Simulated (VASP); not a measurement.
# NaHO (P2_1/m) in VASP: density of states with PBE

Aim: the density of states of NaHO with PBE.

Everything below comes from runs of VASP 6.6.1. Logs are shortened: lines on timing, memory, paths and dates and some standing lists are left out, and cuts for length are marked.

**1. Starting point**

The structure is monoclinic, space group P2_1/m (No. 11). The conventional cell has a = 3.450 Å, b = 3.444 Å, c = 5.898 Å, α = 90.00°, β = 103.55°, γ = 90.00°. O (site symmetry m) is surrounded by 1 H at 1.15 Å. Na (site symmetry m) is surrounded by 3 H at 2.28 to 2.54 Å and 4 O at 2.34 to 2.58 Å. H (site symmetry m) has 1 O at 1.15 Å as nearest neighbours.

**2. Density of states, PBE, collinear spin, typed start**

Input file POSCAR:

```
NaHO
1.0
    3.4495952600      0.0000000000      0.0000000000
    0.0000000000      3.4435680100      0.0000000000
   -2.0677983000      0.0000000000      5.7341133300
O Na H
2 2 2
Direct
    0.1640000000      0.2500000000      0.2270000000
    0.8360000000      0.7500000000      0.7730000000
    0.3200000000      0.2500000000      0.8290000000
    0.6800000000      0.7500000000      0.1710000000
    0.0540000000      0.2500000000      0.3860000000
    0.9460000000      0.7500000000      0.6140000000
```

Input file INCAR.step1:

```
SYSTEM = NaHO
PREC = Accurate
ENCUT = 520
EDIFF = 1E-6
ISMEAR = -1
SIGMA = 0.0295
LREAL = .FALSE.
LASPH = .TRUE.
NELM = 150
ALGO = Normal
ISIF = 2
LWAVE = .FALSE.
LCHARG = .TRUE.
ISPIN = 2
MAGMOM = 0.1667 0.1667 0.1667 0.1667 0.1667 0.1667
GGA = PE
NELECT = 27.0
NBANDS = 27
```

Input file KPOINTS.step1:

```
regular mesh
0
G
  6 5 3
  0 0 0
```

Input file INCAR.step2:

```
SYSTEM = NaHO
PREC = Accurate
ENCUT = 520
EDIFF = 1E-6
ISMEAR = -5
SIGMA = 0.0295
LREAL = .FALSE.
LASPH = .TRUE.
NELM = 150
ALGO = Normal
ISIF = 2
LWAVE = .FALSE.
LCHARG = .FALSE.
ISPIN = 2
MAGMOM = 0.1667 0.1667 0.1667 0.1667 0.1667 0.1667
LORBIT = 11
GGA = PE
NEDOS = 2001
ICHARG = 11
NELECT = 27.0
```

Input file KPOINTS.step2:

```
regular mesh
0
G
  9 8 5
  0 0 0
```

Potentials or basis: VASP PAW PBE potentials, release 64 (O, Na_pv, H).

On the command line:

```
> cat potpaw_PBE.64/O/POTCAR potpaw_PBE.64/Na_pv/POTCAR potpaw_PBE.64/H/POTCAR > POTCAR
> cp INCAR.step1 INCAR
> cp KPOINTS.step1 KPOINTS
> mpirun -np 1 vasp_std > vasp.out
> cp INCAR.step2 INCAR
> cp KPOINTS.step2 KPOINTS
> mpirun -np 1 vasp_std > vasp.out
```

OUTCAR:

```text
SYSTEM = NaHO
   PREC = Accurate
   ENCUT = 520
   EDIFF = 1E-6
   ISMEAR = -5
   LREAL = .FALSE.
   LASPH = .TRUE.
   NELM = 150
   ISIF = 2
   ISPIN = 2
   LORBIT = 11
   GGA = PE
   ICHARG = 11
   NELECT = 27.0

 ion  position               nearest neighbor table
   1  0.164  0.250  0.227-   5 1.15   4 2.34   4 2.34
   2  0.836  0.750  0.773-   6 1.15   3 2.34   3 2.34
   3  0.320  0.250  0.829-   2 2.34   2 2.34   4 2.66   4 2.66
   4  0.680  0.750  0.171-   1 2.34   1 2.34   3 2.66   3 2.66
   5  0.054  0.250  0.386-   1 1.15
   6  0.946  0.750  0.614-   2 1.15

  LATTYP: Found a simple monoclinic cell.
 ALAT       =     3.4495952600
 B/A-ratio  =     0.9982527660
 C/A-ratio  =     1.7098398810
 COS(beta)  =    -0.2342721417

  Lattice vectors:

 A1 = (   3.4495952600,   0.0000000000,   0.0000000000)
 A2 = (   0.0000000000,  -3.4435680100,   0.0000000000)
 A3 = (  -1.3817969600,   0.0000000000,  -5.7341133300)

Analysis of symmetry for initial positions (statically):
=====================================================================
 Subroutine PRICEL returns:
 Original cell was already a primitive cell.

 Routine SETGRP: Setting up the symmetry group for a
 simple monoclinic supercell.

 Subroutine GETGRP returns: Found  4 space group operations
 (whereof  2 operations were pure point group operations)
 out of a pool of  4 trial point group operations.

The static configuration has the point symmetry S_2 .
 The point group associated with its full space group is C_2h.

Analysis of symmetry for dynamics (positions and initial velocities):
=====================================================================
 Subroutine PRICEL returns:
 Original cell was already a primitive cell.

 Routine SETGRP: Setting up the symmetry group for a
 simple monoclinic supercell.

 Subroutine GETGRP returns: Found  4 space group operations
 (whereof  2 operations were pure point group operations)
 out of a pool of  4 trial point group operations.

The dynamic configuration has the point symmetry S_2 .
 The point group associated with its full space group is C_2h.

Analysis of structural, dynamic, and magnetic symmetry:
=====================================================================
 Subroutine PRICEL returns:
 Original cell was already a primitive cell.

 Routine SETGRP: Setting up the symmetry group for a
 simple monoclinic supercell.

 Subroutine GETGRP returns: Found  4 space group operations
 (whereof  2 operations were pure point group operations)
 out of a pool of  4 trial point group operations.

The overall configuration has the point symmetry S_2 .
 The point group associated with its full space group is C_2h.

 Subroutine INISYM returns: Found  4 space group operations
 (whereof  2 operations are pure point group operations),
 and found     1 'primitive' translations

----------------------------------------------------------------------------------------

                                     Primitive cell

  volume of cell :      68.1150

  direct lattice vectors                    reciprocal lattice vectors
     3.449595260  0.000000000  0.000000000     0.289889081  0.000000000  0.104537897
     0.000000000  3.443568010  0.000000000     0.000000000  0.290396472  0.000000000
    -2.067798300  0.000000000  5.734113330     0.000000000  0.000000000  0.174394879

  length of vectors
     3.449595260  3.443568010  6.095559490     0.308162054  0.290396472  0.174394879

  position of ions in fractional coordinates (direct lattice)
     0.164000000  0.250000000  0.227000000
     0.836000000  0.750000000  0.773000000
     0.320000000  0.250000000  0.829000000
     0.680000000  0.750000000  0.171000000
     0.054000000  0.250000000  0.386000000
     0.946000000  0.750000000  0.614000000

  ion indices of the primitive-cell ions
   primitive index   ion index
                 1           1
                 2           2
                 3           3
                 4           4
                 5           5
                 6           6

----------------------------------------------------------------------------------------

 KPOINTS: regular mesh

Automatic generation of k-mesh.
 Grid dimensions read from file:
 generate k-points for:    9    8    5

 Generating k-lattice:

  Cartesian coordinates                     Fractional coordinates (reciprocal lattice)
     0.032209898  0.000000000  0.011615322     0.111111111  0.000000000  0.000000000
     0.000000000  0.036299559  0.000000000     0.000000000  0.125000000  0.000000000
     0.000000000  0.000000000  0.034878976     0.000000000  0.000000000  0.200000000

  Length of vectors
     0.034240228  0.036299559  0.034878976

  Shift w.r.t. Gamma in fractional coordinates (k-lattice)
     0.000000000  0.000000000  0.000000000

 TETIRR: Found   1068 inequivalent tetrahedra from     2160

 Subroutine IBZKPT returns following result:
 ===========================================

 Found    115 irreducible k-points:

 Following reciprocal coordinates:
            Coordinates               Weight
  0.000000  0.000000  0.000000      1.000000
  0.111111  0.000000  0.000000      2.000000
  0.222222  0.000000  0.000000      2.000000
  0.333333  0.000000 -0.000000      2.000000
  0.444444  0.000000  0.000000      2.000000
  0.000000  0.125000  0.000000      2.000000
[... 16 lines left out ...]
  0.222222  0.500000  0.000000      2.000000
  0.333333  0.500000 -0.000000      2.000000
 [... further k-points ...]
   k-points           NKPTS =    115   k-points in BZ     NKDIM =    115   number of bands    NBANDS=     18
   number of dos      NEDOS =   2001   number of ions     NIONS =      6
   total plane-waves  NPLWV =  37632
   dimension x,y,z NGX =    28 NGY =   28 NGZ =   48
   dimension x,y,z NGXF=    56 NGYF=   56 NGZF=   96
   ions per type =               2   2   2
   NGX,Y,Z   is equivalent  to a cutoff of  13.49, 13.52, 13.09 a.u.
   NGXF,Y,Z  is equivalent  to a cutoff of  26.99, 27.04, 26.18 a.u.
 SYSTEM =  NaHO
   PREC   = accura    normal or accurate (medium, high low for compatibility)
   ISTART =      0    job   : 0-new  1-cont  2-samecut
   ICHARG =     11    charge: 1-file 2-atom 10-const
   ISPIN  =      2    spin polarized calculation?
   LNONCOLLINEAR =      F non collinear calculations
   LSORBIT =      F    spin-orbit coupling
   LASPH  =      T    aspherical Exc in radial PAW
   ENCUT  =  520.0 eV  38.22 Ry    6.18 a.u.   6.41  6.40 11.33*2*pi/ulx,y,z
   NELM   =    150;   NELMIN=  2; NELMDL=  0     # of ELM steps
   EDIFF  = 0.1E-05   stopping-criterion for ELM
   LREAL  =      F    real-space projection
   EDIFFG = 0.1E-04   stopping-criterion for IOM
   NSW    =      0    number of steps for IOM
   IBRION =     -1    ionic relax: 0-MD 1-quasi-New 2-CG
   NFREE  =      0    steps in history (QN), initial steepest desc. (CG)
   ISIF   =      2    stress and relaxation
   ISYM   =      2    0-nonsym 1-usesym 2-fastsym
   POTIM  = 0.5000    time-step for ionic-motion
   TEBEG  =    0.0;   TEEND  =   0.0 temperature during run
   PSTRESS=    0.0 pullay stress
   NELECT =      27.0000    total number of electrons
   NUPDOWN=      -1.0000    fix difference up-down
   EMIN   =  10.00;   EMAX   =-10.00  energy-range for DOS
   EFERMI =   0.00;   METHOD = LEGACY
   ISMEAR =    -5;   SIGMA  =   0.03  broadening in eV -4-tet -1-fermi 0-gaus
   EFERMI_NEDOS =   21; number of points for ismear=-14 and -15
   IALGO  =     38    algorithm
   IMIX   =      4    mixing-type and parameters
     AMIX     =   0.40;   BMIX     =  1.00
     AMIX_MAG =   1.60;   BMIX_MAG =  1.00
  volume/ion in A,a.u.               =      11.35        76.61
  Fermi-wavevector in a.u.,A,eV,Ry     =   1.202583  2.272552 19.676825  1.446206
  Thomas-Fermi vector in A             =   2.338360
   LORBIT       =     11    0 simple, 1 ext, 2 COOP (PROOUT), +10 PAW based schemes
   GGA     = PE    functional components
   LHFCALC =     F    Hartree Fock is set to
   AEXX    =    0.0000 exact exchange contribution
   IVDW    =     0    specifies the selected vdW correction
   LEPSILON=     F    determine dielectric tensor
   LRPA    =     F    only Hartree local field effects (RPA)
 spin polarized calculation
 Fermi weights with tetrahedron method with Bloechl corrections
  energy-cutoff  :      520.00
  volume of cell :       68.12
 maximum number of plane-waves:      1852
 NGX is ok and might be reduce to    28

 number of electron      27.0000000 magnetization       0.9999869

 Free energy of the ion-electron system (eV)
  ---------------------------------------------------
  ext. energy  EPLUGINS =         0.00000000
  ---------------------------------------------------
  free energy    TOTEN  =       -24.08955090 eV

  energy without entropy =      -24.08955090  energy(sigma->0) =      -24.08955090

 E-fermi :  -1.3575     XC(G=0):  -8.2177

 val. band max:       -1.3012803871   @ k =  -0.1111   0.0000   0.4000
 cond. band min:      -1.3642833201   @ k =  -0.2222   0.2500   0.2000
 fundamental gap:     -0.0630029330
 Fermi energy:        -1.3575209340

 spin component 1

 k-point     1 :       0.0000    0.0000    0.0000
  band No.  band energies     occupation
      1     -22.1422      1.00000
      2     -22.0078      1.00000
      3     -21.9473      1.00000
      4     -21.8772      1.00000
      5     -21.8577      1.00000
      6     -21.8202      1.00000
[... 10 lines left out ...]
     17       7.1506      0.00000
     18       8.5971      0.00000

 k-point     2 :       0.1111    0.0000    0.0000
  band No.  band energies     occupation
      1     -22.1416      1.00000
      2     -22.0067      1.00000
      3     -21.9476      1.00000
      4     -21.8767      1.00000
      5     -21.8719      1.00000
      6     -21.8255      1.00000
[... 10 lines left out ...]
     17       7.4511      0.00000
     18       8.8115      0.00000
[... 442 lines left out ...]
 k-point    24 :       0.3333    0.5000   -0.0000
  band No.  band energies     occupation
      1     -22.1310      1.00000
      2     -22.1310      1.00000
      3     -21.9161      1.00000
      4     -21.9161      1.00000
      5     -21.8601      1.00000
      6     -21.8601      1.00000
[... 10 lines left out ...]
     17       8.7813      0.00000
     18       8.7813      0.00000

 [... further k-points ...]

 spin component 2

 k-point     1 :       0.0000    0.0000    0.0000
  band No.  band energies     occupation
      1     -22.1436      1.00000
      2     -22.0058      1.00000
      3     -21.9467      1.00000
      4     -21.8752      1.00000
      5     -21.8579      1.00000
      6     -21.8193      1.00000
[... 10 lines left out ...]
     17       7.2617      0.00000
     18       8.6333      0.00000

 k-point     2 :       0.1111    0.0000    0.0000
  band No.  band energies     occupation
      1     -22.1429      1.00000
      2     -22.0047      1.00000
      3     -21.9470      1.00000
      4     -21.8747      1.00000
      5     -21.8703      1.00000
      6     -21.8243      1.00000
[... 10 lines left out ...]
     17       7.5759      0.00000
     18       8.8627      0.00000
[... 442 lines left out ...]
 k-point    24 :       0.3333    0.5000   -0.0000
  band No.  band energies     occupation
      1     -22.1284      1.00000
      2     -22.1284      1.00000
      3     -21.9130      1.00000
      4     -21.9130      1.00000
      5     -21.8605      1.00000
      6     -21.8605      1.00000
[... 10 lines left out ...]
     17       8.8988      0.00000
     18       8.8988      0.00000

 [... further k-points ...]

------------------------ aborting loop because EDIFF is reached ----------------------------------------

  FORCE on cell =-STRESS in cart. coord.  units (eV):
  Direction    XX          YY          ZZ          XY          YZ          ZX
  --------------------------------------------------------------------------------------
  -------------------------------------------------------------------------------------
  Total      -11.2372558     -1.8704734     -8.5775815      0.0000000      0.0000000      6.6233311
  in kB     -264.3186274    -43.9965927   -201.7587398      0.0000000      0.0000000    155.7915744
  external PRESSURE =    -170.0246533 kB  Pullay stress =       0.0000000 kB

 VOLUME and BASIS-vectors are now :
 -----------------------------------------------------------------------------
  energy-cutoff  :      520.00
  volume of cell :       68.12
      direct lattice vectors                 reciprocal lattice vectors
     3.449595260  0.000000000  0.000000000     0.289889081  0.000000000  0.104537897
     0.000000000  3.443568010  0.000000000     0.000000000  0.290396472  0.000000000
    -2.067798300  0.000000000  5.734113330     0.000000000  0.000000000  0.174394879

 POSITION                                       TOTAL-FORCE (eV/Angst)
 -----------------------------------------------------------------------------------
      0.09634      0.86089      1.30164        -2.491607      0.000000      3.300431
      1.28545      2.58268      4.43247         2.491607      0.000000     -3.300431
     -0.61033      0.86089      4.75358         0.322223      0.000000     -0.141019
      1.99213      2.58268      0.98053        -0.322223     -0.000000      0.141019
     -0.61189      0.86089      2.21337         3.064356      0.000000     -3.245093
      1.99369      2.58268      3.52075        -3.064356      0.000000      3.245093
 -----------------------------------------------------------------------------------
    total drift:                                0.000000     -0.000000      0.000000

  FREE ENERGIE OF THE ION-ELECTRON SYSTEM (eV)
  ---------------------------------------------------
  free  energy   TOTEN  =       -24.0895508978 eV

  energy  without entropy=      -24.0895508978  energy(sigma->0) =      -24.08955090

 total charge

# of ion       s       p       d       tot
------------------------------------------
    1        1.576   3.251   0.000   4.828
    2        1.576   3.251   0.000   4.828
    3        0.041   5.975   0.000   6.017
    4        0.041   5.975   0.000   6.017
    5        0.473   0.044   0.000   0.518
    6        0.473   0.044   0.000   0.518
--------------------------------------------------
tot          4.182  18.542   0.000  22.724

 magnetization (x)

# of ion       s       p       d       tot
------------------------------------------
    1        0.005   0.409   0.000   0.414
    2        0.005   0.409   0.000   0.414
    3       -0.003   0.001   0.000  -0.002
    4       -0.003   0.001   0.000  -0.002
    5       -0.009   0.002   0.000  -0.007
    6       -0.009   0.002   0.000  -0.007
--------------------------------------------------
tot         -0.013   0.823   0.000   0.810
```

Run time: 1.8 min. Hardware: 1 thread of Intel Xeon 6975P-C (Granite Rapids), shared host; peak memory 0.34 GiB.

Results:

| Property | Result |
| --- | --- |
| Net moment | 1.00 μB per cell |
| Site moments | O +0.41; Na -0.00; H -0.01 μB |
| Valence electrons inside the program's atomic spheres | O 4.83; Na 6.02; H 0.52 |

States per cell in windows of 1 eV (zero at the Fermi level; states under -8 eV left out):
```
from (eV)    up  down  O1_p_up  O2_p_up  O1_p_down  O2_p_down  H5_s_down  H6_s_down
     -8.0  0.00  0.00     0.00     0.00       0.00       0.00       0.00       0.00
     -7.0  0.00  0.00     0.00     0.00       0.00       0.00       0.00       0.00
     -6.0  0.00  0.00     0.00     0.00       0.00       0.00       0.00       0.00
     -5.0  1.18  0.67     0.27     0.27       0.14       0.14       0.06       0.06
     -4.0  0.81  1.36     0.21     0.21       0.33       0.33       0.12       0.12
     -3.0  0.00  0.00     0.00     0.00       0.00       0.00       0.00       0.00
     -2.0  2.35  0.00     0.76     0.76       0.00       0.00       0.00       0.00
     -1.0  1.68  2.99     0.59     0.59       0.94       0.94       0.00       0.00
      0.0  0.00  1.00     0.00     0.00       0.35       0.35       0.00       0.00
      1.0  0.00  0.00     0.00     0.00       0.00       0.00       0.00       0.00
      2.0  0.01  0.00     0.00     0.00       0.00       0.00       0.00       0.00
      3.0  0.21  0.15     0.02     0.02       0.02       0.02       0.00       0.00
      4.0  0.49  0.49     0.06     0.06       0.07       0.07       0.01       0.01
      5.0  0.33  0.36     0.04     0.04       0.04       0.04       0.01       0.01
      6.0  0.37  0.36     0.03     0.03       0.03       0.03       0.02       0.02
      7.0  0.50  0.46     0.03     0.03       0.03       0.03       0.02       0.02
```

Caveat: the k mesh is coarse (spacing up to 0.37 Å⁻¹), so the values aren't converged; the cell carries a net charge on a neutralising background, which shifts energy and pressure; the cell is charged against a uniform background, so pressure and absolute levels hang on convention; tetrahedron occupations give inexact forces and stress in metals.
